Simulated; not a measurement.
## KHO: field gradients at two levels of theory

Cell: a structure deposited in the COD, its atoms then relaxed with PBE in this cell.

Space group P2_1/c (No. 14); a = 5.9030, b = 3.9420, c = 7.9219 Å, β = 113.95°.

```
site  Wyckoff  site symmetry       x       y       z
   K       4e              1  0.2846  0.7452  0.0642
   H       4e              1  0.9269  0.8768  0.2335
   O       4e              1  0.7877  0.7250  0.2165
```

One atom of each set is listed.

First run. Method: Kohn–Sham DFT, PBE, plane waves and PAW, scalar-relativistic, 420 eV cutoff, Γ-centred 4×6×3 k-points, Fermi–Dirac smearing 0.02 eV.

| site | V_zz (10²¹ V/m²) | η |
| --- | --- | --- |
| K | -1.56 | 0.52 |
| H | 3.82 | 0.02 |
| O | 12.11 | 0.08 |

Second run. The same atoms and settings, except that the functional is r2SCAN and the cutoff is 500 eV.

**Question.** Given the first result, estimate the second.

**Answer.** 

```
site   V_zz     η  change of V_zz
   K  -1.63  0.54           -0.07
   H   3.75  0.02           -0.07
   O  12.73  0.06           +0.62
```

The largest change of V_zz is on O, from 12.11 to 12.73. In per cent, |V_zz| changes by +4 on K, -2 on H, +5 on O (all sites that start above 0.5).

For the second run: The largest force is 0.4 eV/Å, so the atoms aren't at the calculated equilibrium and relaxing them would move these values.

Time and hardware: of two timed runs behind this (inputs of 12 atoms), the shorter needed 17 s of wall time and the longer 30 s, on one thread of Intel Xeon 6975P-C (Granite Rapids). Launch command: `dft run input.yaml --threads 1 --pin off --max-ram 2560MiB --backend cpu --events-out ev --progress --plain --runs-dir out`. The hosts were shared with other jobs. The program was a development build.
